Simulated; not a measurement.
# ¹⁷O fingerprints of the forms of Li8ZrO6

Computed with an electronic-structure code: DFT, PBE, plane waves and PAW, scalar-relativistic, 420 eV cutoff. Q(¹⁷O) = -25.58 mb, I = 5/2. The cells come from the Materials Project (computed, not necessarily observed phases), with the atoms as given. Calculated pressures reach 3 GPa in size and forces 0.5 eV/Å in them. Spin–orbit coupling is left out.

Problem. Rank the structures by their largest ¹⁷O |C_Q|, smallest first.
A. P6_3cm, 30 atoms in the cell run; O sites: (1) 4 Li at 1.97–2.00 Å, 1 Zr at 1.99 Å. (2) 7 Li at 1.97–2.12 Å. (3) 1 Zr at 2.01 Å, 6 Li at 2.10–2.42 Å.
B. R-3, 15 atoms in the cell run; O site: 6 Li at 1.88–2.40 Å, 1 Zr at 2.12 Å

Solution. B (0.766 MHz), A (0.928 MHz).

Cost: of two timed runs behind this, the shorter took 14 s of wall time and the longer 24 s, on one thread of Arm Neoverse V1 or Intel Xeon 6975P-C (Granite Rapids). Shared hosts; development build.
